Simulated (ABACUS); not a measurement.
HfH2:

```
CELL_PARAMETERS angstrom
-1.73900 1.73900 2.18050
1.73900 -1.73900 2.18050
1.73900 1.73900 -2.18050
ATOMIC_POSITIONS crystal
Hf 0.00000 0.00000 0.00000
H 0.25000 0.75000 0.50000
H 0.75000 0.25000 0.50000
```

```yaml
Program: ABACUS 3.10.1
Task: single point
Functional: PBE
Potentials_or_basis: PseudoDojo NC SR 0.4.1 PBE standard
Cutoff: 993 eV
Density_cutoff: 3973 eV
Basis: plane waves
k_mesh: 11 × 11 × 11
Occupations: fermi-dirac, width 0.05 eV
Spin: no spin polarisation
```

On this cell: pressure -0.7 GPa; largest force under 0.003 eV/Å; band gap on the k mesh none (metal or under the smearing width).

The same run follows on a disturbed copy (atoms moved at random, drawn with an rms of 0.05 Å):

```
Hf H
1.0
    -1.73900    1.73900    2.18050
     1.73900   -1.73900    2.18050
     1.73900    1.73900   -2.18050
Hf H
1 2
Cartesian
  0.0024 -0.0308 -0.0100
  1.7004 0.0187 1.1221
  -0.0552 1.7024 1.0894
```

Task: What does the disturbed cell give?

Result: The energy (extrapolated to zero smearing) moves by +6.9 meV/atom; pressure -0.4 GPa; largest force 0.489 eV/Å; band gap on the k mesh none (metal or under the smearing width).

Forces in eV/Å, atoms in the order of the input:
```
Hf  -0.358  0.200  0.266
H    0.115 -0.269 -0.234
H    0.242  0.069 -0.033
```

Stress tensor (GPa, compression positive):
```
-0.86  0.03 -0.65
 0.03  0.45  1.60
-0.65  1.60 -0.76
```

Of two timed runs behind this (PBE single point; inputs of 3 atoms), the shorter took 9.8 s of wall time and the longer 53 s, on 4 MPI ranks of Intel Xeon Platinum 8375C (Ice Lake). Launch command: `OMP_NUM_THREADS=1 mpirun -np 4 abacus > log`. The hosts were shared, so the times are rough.
